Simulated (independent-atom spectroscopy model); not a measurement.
**Microprobe k-ratios of HgAs₂O₆**

Material: HgAs₂O₆, density 7.299 g/cm³ (from a cell in the Crystallography Open Database). k-ratios are calculated against notional pure-element standards by Monte Carlo with 8000 tracks; absorption is included, secondary fluorescence is not, and H to Be give no line. Absorption of lines under 1 keV comes from tables that are poor there, so their k-ratios are uncertain by tens of per cent; lines near an edge of the matrix are ill-defined too.

Input settings:

```yaml
task: "epma"
elements: ["Hg", "As", "O"]
counts: [1, 2, 6]
density: 7.299   # g/cm^3
beam_energy: 15.0   # keV
take_off_angle: 40   # deg
```

Beam 15 keV at normal incidence, take-off angle 40°.

```
 line  mass share (%)  k-ratio  k / mass fraction  escaping fraction  mean depth (nm)
Hg Mα            44.9    0.344               0.77               0.72              240
As Lα            33.6    0.257               0.77               0.58              250
 O Kα            21.5   0.0950               0.44               0.23              260
```

Run: 0.40 s of CPU time on 1 thread of Intel(R) Xeon(R) Processor @ 2.60GHz (shared host), peak memory 0.87 GiB. The time includes the standards where they had not yet been cached.
